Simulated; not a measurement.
A crystal relaxed with r2SCAN in a PAW code has space group P-3m1 (No. 164) and a = 4.368 Å, c = 7.606 Å.

```
atom  site       x       y       z
  Xx    1a  0.0000  0.0000  0.0000
  Mg    2d  0.6667  0.3333  0.3776
   P    2d  0.6667  0.3333  0.7226
```

The r2SCAN gap is indirect, 1.49 eV (Γ to M), below the direct gap of 2.11 eV at L–M (0.10 of the way from L). With HSE06 the valence top lies at Γ and the conduction bottom at M, 1.79 eV higher; the smallest vertical gap, at L–M (0.10 of the way from L), is 2.49 eV. Meshes: r2SCAN 12×12×4, HSE06 6×6×2. r2SCAN's ε∞ is 7.1 along x and y, 7.4 along z.

**Question.** Which element is Xx?
A. Be
B. Ba
C. Sr
D. Ca

**Answer.** B. Xx is Ba: BaMg2P2 (P-3m1) from a database of computed structures. Around Ba lie 6 P at 3.29 Å; around Mg lie 4 P at 2.62–2.63 Å; around P lie 4 Mg at 2.62–2.63 Å and 3 Ba at 3.29 Å.

No spin polarisation and no zero-point or thermal motion.

Spin-orbit coupling is left out.

The meshes of the hybrids are coarse, so their gaps aren't converged to the digits shown.

Cost: 8 timed runs behind this (inputs of 5 atoms) took 4 s to 2.6 min of wall time each (median 9.5 s), on 4 threads of Arm Neoverse V2. Among them: r2SCAN single point, 9.5 s; r2SCAN relaxation, 9.6 s; HSE06 single point, 57 s. This isn't a like-for-like benchmark. The hosts were shared, and the program was a development build.
